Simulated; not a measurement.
TiNi:

```xyz
2
Lattice="2.7358 0.0000 0.0000 0.0000 2.7358 0.0000 0.0000 0.0000 3.5814" Properties=species:S:1:pos:R:3 pbc="T T T"
Ni    0.0000    0.0000    0.0000
Ti    1.3679    1.3679    1.7907
```

The cell comes from a database or a generator and needn't be the stable form of this composition.

Program: an electronic-structure code. Alike in all runs: task single point; level PBE; potentials or basis built-in PAW; cell as given; cutoff (eV) 420; smearing fermi-dirac 0.05 eV. Hardware: 2 threads of Arm Neoverse V2, on a shared host.

Q: Order these runs on this cell by their wall time, lowest first.
A. spin collinear, ferromagnetic start; k mesh 10 × 10 × 8
B. spin collinear, ferromagnetic start; fixed moment (μB) 2.5; k mesh 8 × 8 × 6
C. spin collinear, random start; k mesh 10 × 10 × 8

A: B (2.7 s), A (6.4 s), C (14 s).

Caveats: the starting moments weren't kept (some runs); the total moment is fixed, so each spin has its own Fermi level (some runs).
